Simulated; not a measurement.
input.yaml

```yaml
crystal:
  lattice:
    - [3.9245539936, 0.0247416081, 0.0]
    - [0.0247416081, 3.8801056357, 0.0]
    - [0.0, 0.0, 5.545553895]
  atoms:
    - { symbol: Mg, position: [0.5, 0.5, -0.0080998157] }
    - { symbol: Cl, position: [0.0, 0.5, 0.228110645] }
    - { symbol: Cl, position: [0.5, 0.0, 0.7799891707] }
basis:
  ecutwfc: 420
kpoints:
  mp_grid: { grid: [6, 6, 4] }
hamiltonian:
  xc: pbesol
scf:
  occupations: { method: gaussian, width: 0.02 }
output:
  forces: true
  stress: true
  eigenvalues: true
```

Run as
```bash
dft run input.yaml --threads 1 --pin off --max-ram 1331MiB --backend cpu --events-out ev --progress --plain --runs-dir out
```

All numbers below come from DFT PBEsol, scalar-relativistic, plane waves, PAW.

From the run's log, abridged (iterations and final results):

```
SCF iter   1: F=—  HF=-4038.834118 eV  |F-HF|=—  |Δ(HF+E_count)|=         —  Δρ=2.70e-3  dr2=8.35e-3  ethr=1.77e-3  ⟨swp⟩=6.9  Hψ=5824  notcnv=0
SCF iter   2: F=—  HF=-4038.830673 eV  |F-HF|=—  |Δ(HF+E_count)|=   3.45e-3  Δρ=9.06e-4  dr2=3.37e-4  ethr=3.48e-5  ⟨swp⟩=2.0  Hψ=2154  notcnv=0
SCF iter   3: F=—  HF=-4038.830686 eV  |F-HF|=—  |Δ(HF+E_count)|=   1.35e-5  Δρ=3.14e-4  dr2=4.76e-5  ethr=1.41e-6  ⟨swp⟩=2.0  Hψ=1202  notcnv=0
SCF iter   4: F=—  HF=-4038.830713 eV  |F-HF|=—  |Δ(HF+E_count)|=   2.67e-5  Δρ=5.20e-5  dr2=1.43e-6  ethr=1.98e-7  ⟨swp⟩=2.5  Hψ=1490  notcnv=0
SCF iter   5: F=—  HF=-4038.830715 eV  |F-HF|=—  |Δ(HF+E_count)|=   2.03e-6  Δρ=1.29e-5  dr2=1.86e-7  ethr=5.95e-9  ⟨swp⟩=2.0  Hψ=1413  notcnv=0
SCF iter   6: F=-4038.830715 eV  HF=-4038.830715 eV  |F-HF|=5.64e-9  |Δ(HF+E_count)|=   3.78e-8  Δρ=3.78e-6  dr2=1.32e-8  ethr=4.17e-10  ⟨swp⟩=6.1  Hψ=4542  notcnv=0
SCF 1 converged in 6 iterations: F = -4038.830715 eV  dr2 = 1.32e-8
SCF converged after 6 iterations
Free energy (F): -4038.830715 eV
Harris-Foulkes:  -4038.830715 eV  (|F-HF|=5.64e-9)
Internal energy: -4038.830715 eV  (E = F + TS)
E sigma→0 (E₀):  -4038.830715 eV
Fermi energy:    2.514125 eV
--- Per-component energies (eV) ---
  E_band       = -451.679180
  E_kinetic    = 399.401031
  E_local      = -2615.514596  (includes V_loc(G=0)·N_el)
  E_nonlocal   = 153.937564
  E_hartree    = 956.033992
  E_xc         = -241.042789
  E_vxc        = -280.437581  (∫ρ·V_xc dr)
  E_paw        = -1564.855040  (= ΣΔE_a)
  E_vpaw       = -21.134904  (= ΣTr[D̂ρ^β])
  E_aug_tail   = 0.000183  (compensation charges beyond the density's cutoff)
  E_ewald      = -1127.006786
  E_core_change = 0.215726  (= ΣΔE_core)
  E_smearing   =  0.000000  (= −TS)
--- Forces (eV/Å), atoms counted from 1 ---
  atom   1  Mg     0.00000000     0.00000000     0.72628210
  atom   2  Cl     0.00000000     0.00000000     0.09840797
  atom   3  Cl     0.00000000     0.00000000    -0.82471191
--- Stress (GPa, compression-positive) ---
       -0.221325      -0.015052       0.000000
       -0.015052       3.516209       0.000000
        0.000000       0.000000       1.977797
  P = ⅓ Tr σ = 1.7576 GPa (17.576 kbar)
--- Band table (eV; the first three rows and the last of 60) ---
  k-point 0: bands = ["-72.8979", "-39.8680", "-39.8353", "-39.8315", "-13.3013", "-12.6185", "-2.1287", "-1.7380", "-1.3627", "-0.3867", "-0.2797", "0.0260", "4.9533", "6.3354", "8.4149", "10.8030"]
  k-point 1: bands = ["-72.8979", "-39.8680", "-39.8353", "-39.8315", "-13.2695", "-12.6555", "-1.9798", "-1.7198", "-1.3256", "-0.7016", "-0.3308", "-0.0048", "5.4960", "6.5263", "8.6567", "10.7979"]
  k-point 2: bands = ["-72.8979", "-39.8680", "-39.8353", "-39.8315", "-13.2335", "-12.6968", "-1.7269", "-1.7011", "-1.2843", "-1.1027", "-0.3860", "-0.0361", "6.2288", "6.6237", "9.1371", "10.0174"]
  k-point 59: bands = ["-72.8978", "-39.8674", "-39.8382", "-39.8335", "-12.8971", "-12.5189", "-3.0906", "-1.9913", "-1.4474", "-1.2197", "-0.9814", "-0.6277", "7.4127", "7.7530", "9.2557", "10.0495"]
```

The calculation finished and met its thresholds.

The cell holds layers, and where no dispersion correction was added their binding is poorly described.

The PBEsol single point behind this (3 atoms in its input) took 11 s of wall time on one thread (processor not recorded). The program was a development build.
